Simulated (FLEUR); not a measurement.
TlI under changes of volume

One of the cells (36.991 Å³/atom); the others are scaled copies at fixed shape and fractional positions:

```
CELL_PARAMETERS angstrom
4.19800 0.00000 0.00000
0.00000 4.19800 0.00000
0.00000 0.00000 4.19800
ATOMIC_POSITIONS crystal
Tl 0.00000 0.00000 0.00000
I 0.50000 0.50000 0.50000
```

| Quantity | Value |
| --- | --- |
| Program | FLEUR MaX-R8.1 (later development tree) |
| Functional | PBEsol |
| Potentials or basis | all-electron |
| Basis | FLAPW |
| Kmax | 4.1 1/bohr |
| k mesh | 6 × 6 × 6 |
| Occupations | fermi-dirac, width 0.05 eV |
| Spin | no spin polarisation |

```tsv
volume (Å³/atom)	energy over the lowest point (meV/atom)	gap on the mesh (eV)
34.772	0.92	1.29
35.511	0.00	1.37
36.251	1.30	1.45
36.991	4.52	1.52
37.731	9.40	1.59
38.471	15.70	1.65
39.211	?	?
```

Problem. What does the run at 39.211 Å³/atom give?

Solution. Energy over the lowest point 23.38 meV/atom; gap on the mesh 1.71 eV.

Worked out: A Birch-Murnaghan fit of order 3 (a polynomial in V^(-2/3)) to the other rows has its minimum at 35.43 Å³/atom with B0 = V·E''(V) = 23 GPa and B' = 6.0. It gives 23.22 meV/atom at 39.211 Å³/atom, against the run's 23.38. A straight line through the other rows of the gap, of slope 3.58 eV per unit of ln V, extrapolates to 1.72 eV, against the run's 1.71.

Energies are extrapolated to zero smearing.

Caveats: spin-orbit coupling is left out, which as a rule narrows the gap of such compounds by several tenths of an eV.

A mesh can miss the band edges.

Run times: 7 timed runs behind this (PBEsol equation of state; inputs of 2 atoms) needed 54 to 68 s of wall time each (median 65 s), on one thread of Arm Neoverse V2. Launch command: `inpgen -f crystal.txt -profile fastHighL; fleur_MPI`. The hosts were shared, so the times are rough.
